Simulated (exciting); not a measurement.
# VRu (Pm-3m) in exciting: density of states with LDA-VWN

Aim: the density of states of VRu with LDA-VWN.

Everything below comes from runs of exciting sodium. Logs are shortened: lines on timing, memory, paths and dates and some standing lists are left out, and cuts for length are marked.

### Step 1. The structure

It takes space group Pm-3m (No. 221, cubic). Conventional cell: a = 2.990 Å, b = 2.990 Å, c = 2.990 Å, α = 90.00°, β = 90.00°, γ = 90.00°. Around Ru (site symmetry m-3m) lie 8 V at 2.59 Å. Around V (site symmetry m-3m) lie 8 Ru at 2.59 Å.

### Step 2. Density of states, LDA-VWN, collinear spin, antiferromagnetic start

The input, input.xml:

```xml
<input>
  <title>VRu</title>
  <structure speciespath="./" tshift="false">
    <crystal scale="1">
      <basevect>5.650281112631 0.000000000000 0.000000000000</basevect>
      <basevect>0.000000000000 5.650281112631 0.000000000000</basevect>
      <basevect>0.000000000000 0.000000000000 5.650281112631</basevect>
    </crystal>
    <species speciesfile="Ru.xml" rmt="2.3">
      <atom coord="0.000000000000 0.000000000000 0.000000000000" bfcmt="0 0 -8"/>
    </species>
    <species speciesfile="V.xml" rmt="2">
      <atom coord="0.500000000000 0.500000000000 0.500000000000" bfcmt="0 0 8"/>
    </species>
  </structure>
  <groundstate do="fromscratch" ngridk="9 9 9" rgkmax="8" gmaxvr="14" lmaxapw="10" lmaxmat="10" lmaxvr="8" stype="Fermi Dirac" swidth="0.00499791" nempty="28" ValenceRelativity="iora*" epsengy="1e-05" epspot="1e-05" maxscl="90" outputlevel="normal">
    <libxc exchange="XC_LDA_X" correlation="XC_LDA_C_VWN"/>
    <spin reducebf="0.5"/>
  </groundstate>
  <properties>
    <dos nwdos="200" winddos="-0.4 0.4" inttype="tetra" ngrdos="100" nsmdos="1" lmirep="true"/>
  </properties>
</input>
```

Potentials or basis: all-electron LAPW+lo, shipped species files, valence relativity iora*.

Launch:

```bash
OMP_NUM_THREADS=1 exciting_smp
```

INFO.OUT:

```text
================================================================================
EXCITING SODIUM started
[... 10 lines left out ...]

 Lattice vectors (cartesian) :
      5.6502811126      0.0000000000      0.0000000000
      0.0000000000      5.6502811126      0.0000000000
      0.0000000000      0.0000000000      5.6502811126

 Reciprocal lattice vectors (cartesian) :
      1.1120128684      0.0000000000      0.0000000000
      0.0000000000      1.1120128684      0.0000000000
      0.0000000000      0.0000000000      1.1120128684

 Unit cell volume                           :     180.3890477934
 Brillouin zone volume                      :       1.3750846655

 Species :    1 (Ru)
     parameters loaded from                 :    Ru.xml
     name                                   :    ruthenium
     nuclear charge                         :     -44.00000000
     electronic charge                      :      44.00000000
     atomic mass                            :  184239.33920000
     muffin-tin radius                      :       2.30000000
     # of radial points in muffin-tin       :     400

     atomic positions (lattice) :
       1 :   0.00000000  0.00000000  0.00000000

     magnetic fields (cartesian) :
       1 :   0.00000000  0.00000000 -8.00000000

 Species :    2 (V)
     parameters loaded from                 :    V.xml
     name                                   :    vanadium
     nuclear charge                         :     -23.00000000
     electronic charge                      :      23.00000000
     atomic mass                            :   92860.67376000
     muffin-tin radius                      :       2.00000000
     # of radial points in muffin-tin       :     350

     atomic positions (lattice) :
       1 :   0.50000000  0.50000000  0.50000000

     magnetic fields (cartesian) :
       1 :   0.00000000  0.00000000  8.00000000

 Total number of atoms per unit cell        :       2

 Spin treatment                             :    spin-polarised
 Global magnetic field (cartesian) :        0.00000000   0.00000000   0.00000000
 collinear magnetisation in z-direction

 Number of Bravais lattice symmetries       :      48
 Number of crystal symmetries               :      48

 k-point grid                               :       9    9    9
 Total number of k-points                   :      35
 k-point set is reduced with crystal symmetries

 R^MT_min * |G+k|_max (rgkmax)              :       8.00000000
 Species with R^MT_min                      :       2 (V)
 Maximum |G+k| for APW functions            :       4.00000000
 Maximum |G| for potential and density      :      14.00000000

 G-vector grid sizes                        :      27    27    27
 Total number of G-vectors                  :    8385

 Maximum angular momentum used for
     APW functions                          :      10
     computing H and O matrix elements      :      10
     potential and density                  :       8
     inner part of muffin-tin               :       2

 Total nuclear charge                       :     -67.00000000
 Total electronic charge                    :      67.00000000
 Total core charge                          :      38.00000000
 Total valence charge                       :      29.00000000

 Number of empty states                     :      28
 Total number of valence states             :      86

 Maximum Hamiltonian size                   :     227
 Maximum number of plane-waves              :     201
 Total number of local-orbitals             :      26

 Exchange-correlation type                  :     100
     libxc; exchange: Slater exchange; correlation: Vosko, Wilk & Nusair (VWN5) (see libxc for references)

 Smearing scheme                            :    Fermi-Dirac
 Smearing width                             :       0.00499791

 Using multisecant Broyden potential mixing
[... 16 lines left out ...]
+ SCF iteration number :    1                                                  +
++++++++++++++++++++++++++++++++++++++++++++++++++++++++++++++++++++++++++++++++
 Total energy                               :     -5452.47676762
 _______________________________________________________________
 Fermi energy                               :         0.50565297
 Kinetic energy                             :      5679.30156004
 Coulomb energy                             :    -10959.40618300
 Exchange energy                            :      -166.31513292
 Correlation energy                         :        -6.05701174
 No external B-field energy in total energy

 DOS at Fermi energy (states/Ha/cell)       :        58.54258011

 Electron charges :
     core                                   :        38.00000000
     core leakage                           :         0.00000054
     valence                                :        29.00000000
     interstitial                           :         4.71382721
     charge in muffin-tin spheres :
                  atom     1    Ru          :        41.02867037
                  atom     2     V          :        21.25750242
     total charge in muffin-tins            :        62.28617279
     total charge                           :        67.00000000

 Moments :
     interstitial                           :        -0.11185436
     moment in muffin-tin spheres :
                  atom     1    Ru          :         0.74298498
                  atom     2     V          :        -1.01283567
     total moment in muffin-tins            :        -0.26985068
     total moment                           :        -0.38170504

++++++++++++++++++++++++++++++++++++++++++++++++++++++++++++++++++++++++++++++++
+ SCF iteration number :    2                                                  +
++++++++++++++++++++++++++++++++++++++++++++++++++++++++++++++++++++++++++++++++
 Total energy                               :     -5484.58884924
 _______________________________________________________________
 Fermi energy                               :         0.50555746
 Kinetic energy                             :      5657.68785551
 Coulomb energy                             :    -10969.35911985
 Exchange energy                            :      -166.84405664
 Correlation energy                         :        -6.07352826
 No external B-field energy in total energy

 DOS at Fermi energy (states/Ha/cell)       :        69.19917949

 Electron charges :
     core                                   :        38.00000000
     core leakage                           :         0.00000049
     valence                                :        29.00000000
     interstitial                           :         4.18117362
     charge in muffin-tin spheres :
                  atom     1    Ru          :        43.28161085
                  atom     2     V          :        19.53721552
     total charge in muffin-tins            :        62.81882638
     total charge                           :        67.00000000

 Moments :
     interstitial                           :        -0.10640308
     moment in muffin-tin spheres :
                  atom     1    Ru          :         0.34830186
                  atom     2     V          :        -0.31035470
     total moment in muffin-tins            :         0.03794716
     total moment                           :        -0.06845592

 RMS change in effective potential (target) :  0.218611      ( 0.100000E-04)
 Absolute change in total energy   (target) :   32.1121      ( 0.100000E-04)
 Charge distance                   (target) :  0.681824E-01  ( 0.100000E-04)
[... 655 lines left out ...]
 Moments :
     interstitial                           :        -0.00000580
     moment in muffin-tin spheres :
                  atom     1    Ru          :         0.00000469
                  atom     2     V          :        -0.00002900
     total moment in muffin-tins            :        -0.00002432
     total moment                           :        -0.00003011

 RMS change in effective potential (target) :  0.552901E-07  ( 0.100000E-04)
 Absolute change in total energy   (target) :  0.571654E-05  ( 0.100000E-04)
 Charge distance                   (target) :  0.108121E-07  ( 0.100000E-04)

++++++++++++++++++++++++++++++++++++++++++++++++++++++++++++++++++++++++++++++++
+ SCF iteration number :   21                                                  +
++++++++++++++++++++++++++++++++++++++++++++++++++++++++++++++++++++++++++++++++
 Total energy                               :     -5474.89245959
 _______________________________________________________________
 Fermi energy                               :         0.47297687
 Kinetic energy                             :      5665.64864243
 Coulomb energy                             :    -10967.66636520
 Exchange energy                            :      -166.80039630
 Correlation energy                         :        -6.07434053
 No external B-field energy in total energy

 DOS at Fermi energy (states/Ha/cell)       :        81.03699121

 Electron charges :
     core                                   :        38.00000000
     core leakage                           :         0.00000051
     valence                                :        29.00000000
     interstitial                           :         4.23515285
     charge in muffin-tin spheres :
                  atom     1    Ru          :        42.09420848
                  atom     2     V          :        20.67063867
     total charge in muffin-tins            :        62.76484715
     total charge                           :        67.00000000

 Moments :
     interstitial                           :        -0.00000234
     moment in muffin-tin spheres :
                  atom     1    Ru          :         0.00000195
                  atom     2     V          :        -0.00001169
     total moment in muffin-tins            :        -0.00000974
     total moment                           :        -0.00001208

 RMS change in effective potential (target) :  0.195386E-07  ( 0.100000E-04)
 Absolute change in total energy   (target) :  0.147797E-05  ( 0.100000E-04)
 Charge distance                   (target) :  0.149703E-07  ( 0.100000E-04)

++++++++++++++++++++++++++++++++++++++++++++++++++++++++++++++++++++++++++++++++
| Convergency criteria checked for the last 2 iterations                       +
| Convergence targets achieved. Performing final SCF iteration                 +
++++++++++++++++++++++++++++++++++++++++++++++++++++++++++++++++++++++++++++++++
 Total energy                               :     -5474.89246315
 _______________________________________________________________
 Fermi energy                               :         0.47297687
 Kinetic energy                             :      5665.64864152
 Coulomb energy                             :    -10967.66636761
 Exchange energy                            :      -166.80039652
 Correlation energy                         :        -6.07434053
 No external B-field energy in total energy

 DOS at Fermi energy (states/Ha/cell)       :        81.03702155

 Electron charges :
     core                                   :        38.00000000
     core leakage                           :         0.00000051
     valence                                :        29.00000000
     interstitial                           :         4.23515262
     charge in muffin-tin spheres :
                  atom     1    Ru          :        42.09420843
                  atom     2     V          :        20.67063895
     total charge in muffin-tins            :        62.76484738
     total charge                           :        67.00000000

 Moments :
     interstitial                           :        -0.00000138
     moment in muffin-tin spheres :
                  atom     1    Ru          :         0.00000109
                  atom     2     V          :        -0.00000687
     total moment in muffin-tins            :        -0.00000578
     total moment                           :        -0.00000716

++++++++++++++++++++++++++++++++++++++++++++++++++++++++++++++++++++++++++++++++
[... 12 lines left out ...]
| EXCITING SODIUM stopped                                                      =
================================================================================
```

Run time: 4.7 min. Hardware: 1 thread of Arm Neoverse N1, shared host; peak memory 0.15 GiB.

Results:

- Band gap on the k mesh: none (metal or under the smearing width)
- Net moment: 0.00 μB per cell
- All electrons inside the program's atomic spheres: Ru 42.09; V 20.67 (radii Ru 2.3, V 2.0 bohr)
- Density of states at the Fermi level: 2.98 states/eV per cell

Levels at points of the mesh, in eV from the Fermi level:
Spin up:
| k point | band 11 | band 12 | band 13 | band 14 | band 15 | band 16 | band 17 | band 18 |
| --- | --- | --- | --- | --- | --- | --- | --- | --- |
| (0.00, 0.00, 0.00) | -5.70 | -2.06 | -2.06 | -2.06 | 0.69 | 0.69 | 2.33 | 2.33 |
Spin down:
```tsv
k point	band 12	band 13	band 14	band 15	band 16	band 17
(0.00, 0.00, 0.00)	-2.06	-2.06	-2.06	0.69	0.69	2.33
```

States per cell in windows of 0.5 eV (zero at the Fermi level; states under -8 eV left out):
```csv
from (eV),up,down,Ru1 d down,Ru1 d,V2 d,V2 d down,Ru1 p,Ru1 p down
-8.0,0.01,0.01,0.00,0.00,0.00,0.00,0.00,0.00
-7.5,0.03,0.03,0.00,0.00,0.00,0.00,0.00,0.00
-7.0,0.05,0.05,0.00,0.00,0.00,0.00,0.00,0.00
-6.5,0.06,0.06,0.00,0.00,0.00,0.00,0.00,0.00
-6.0,0.20,0.20,0.05,0.05,0.01,0.01,0.00,0.00
-5.5,0.49,0.49,0.18,0.18,0.05,0.05,0.01,0.01
-5.0,0.78,0.78,0.34,0.34,0.09,0.09,0.01,0.01
-4.5,0.53,0.53,0.23,0.23,0.07,0.07,0.01,0.01
-4.0,0.87,0.87,0.46,0.46,0.13,0.13,0.01,0.01
-3.5,0.69,0.69,0.37,0.37,0.13,0.13,0.01,0.01
-3.0,0.62,0.62,0.32,0.32,0.12,0.12,0.01,0.01
-2.5,0.79,0.79,0.38,0.38,0.15,0.15,0.02,0.02
-2.0,0.49,0.49,0.19,0.19,0.12,0.12,0.02,0.02
-1.5,0.26,0.26,0.10,0.10,0.06,0.06,0.01,0.01
-1.0,0.15,0.15,0.04,0.04,0.05,0.05,0.01,0.01
-0.5,0.37,0.37,0.08,0.08,0.20,0.20,0.01,0.01
0.0,1.25,1.25,0.36,0.36,0.68,0.68,0.01,0.01
0.5,0.93,0.93,0.31,0.31,0.48,0.48,0.01,0.01
1.0,0.88,0.88,0.21,0.21,0.55,0.55,0.01,0.01
1.5,0.69,0.69,0.13,0.13,0.47,0.47,0.01,0.01
2.0,0.44,0.44,0.12,0.12,0.26,0.26,0.01,0.01
2.5,0.16,0.16,0.04,0.04,0.08,0.08,0.00,0.00
3.0,0.18,0.18,0.04,0.04,0.08,0.08,0.01,0.01
3.5,0.16,0.16,0.03,0.03,0.06,0.06,0.01,0.01
4.0,0.12,0.12,0.03,0.03,0.04,0.04,0.01,0.01
4.5,0.14,0.14,0.03,0.03,0.04,0.04,0.01,0.01
5.0,0.11,0.11,0.02,0.02,0.03,0.03,0.01,0.01
5.5,0.12,0.12,0.02,0.02,0.03,0.03,0.01,0.01
6.0,0.09,0.09,0.02,0.02,0.02,0.02,0.01,0.01
6.5,0.10,0.10,0.02,0.02,0.02,0.02,0.01,0.01
7.0,0.09,0.09,0.01,0.01,0.02,0.02,0.01,0.01
7.5,0.05,0.05,0.01,0.01,0.01,0.01,0.01,0.01
```

Caveat: the starting moments collapsed, and a magnetic state may lie lower.
